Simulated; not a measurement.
# ³⁷Cl NMR of the central transition in Cs3Bi2Cl9

Cell: a computed structure from the Materials Project (it need not be an observed phase), ions relaxed with PBE at fixed cell.

```cif
data_Cs3Bi2Cl9
_symmetry_space_group_name_H-M 'P321'
_symmetry_Int_Tables_number 150
_cell_length_a 7.6889
_cell_length_b 7.6889
_cell_length_c 9.4997
_cell_angle_alpha 90.000
_cell_angle_beta 90.000
_cell_angle_gamma 120.000
loop_
_atom_site_label
_atom_site_type_symbol
_atom_site_symmetry_multiplicity
_atom_site_Wyckoff_symbol
_atom_site_fract_x
_atom_site_fract_y
_atom_site_fract_z
Cs1 Cs 1 a 0.0000 0.0000 0.0000
Cs2 Cs 2 d 0.6667 0.3333 0.6588
Bi Bi 2 d 0.6667 0.3333 0.1875
Cl6 Cl 3 e 0.4827 0.0000 0.0000
Cl9 Cl 6 g 0.1611 0.8228 0.6644
```

One atom of each set is listed.

All values are calculated (DFT, PBE, plane waves and PAW, scalar-relativistic, 420 eV cutoff, Γ-centred 4×4×3 k-points, Fermi–Dirac smearing 0.02 eV), not measured.

³⁷Cl has I = 3/2 and Q = -63.93 mb (Pyykkö 2018); at 23.5 T its Larmor frequency is ν₀ = 81.7 MHz. Only the quadrupole interaction is simulated: positions count from each site's isotropic chemical shift, and shift anisotropy, dipolar and J coupling are left out.

Simulated pattern of one Cl site (static powder, Gaussian broadening 30 kHz):

offset (kHz), height and a bar:
```
   -403.5          1 
   -382.7         21 ######
   -361.9         91 ###########################
   -341.1        100 ##############################
   -320.3         69 #####################
   -299.5         55 ################
   -278.7         48 ##############
   -257.9         43 #############
   -237.1         40 ############
   -216.3         38 ###########
   -195.5         36 ###########
   -174.7         35 ##########
   -153.9         33 ##########
   -133.1         33 ##########
   -112.3         32 #########
    -91.5         32 #########
    -70.7         31 #########
    -49.9         31 #########
    -29.1         31 #########
     -8.3         29 #########
     12.5         26 ########
     33.3         25 #######
     54.2         26 ########
     75.0         28 ########
     95.8         30 #########
    116.6         33 ##########
    137.4         38 ###########
    158.2         46 ##############
    179.0         66 ####################
    199.8         73 ######################
    220.6         21 ######
    241.4          1
```

(1) Which |C_Q| and η does the pattern imply?

Answers

(1) The pattern spans 574 kHz before broadening and its centre of gravity is at -109 kHz, which fixes P_Q; the places of the horns and steps fix η. That gives P_Q = 18.8 MHz, |C_Q| = 18.8 MHz and η = 0.02, the values that the calculation gives site Cl9 (1 Bi at 2.60 Å). The other sites have |C_Q| = 16.8 MHz. The sign of C_Q can't be read from the pattern.

At Cl9 V_zz points along its bond to Bi (within 2°).

Without spin–orbit coupling the gradients at and beside Bi can be off by some per cent, at some sites by more.

Time and hardware: the run behind this (14 atoms in its input) took 85 s of wall time on one thread of Intel Xeon Platinum 8259CL (Skylake/Cascade Lake). Command: `dft run input.yaml --threads 1 --pin off --max-ram 2560MiB --backend cpu --events-out ev --progress --plain --runs-dir out`. The host was shared, and the program was a development build.
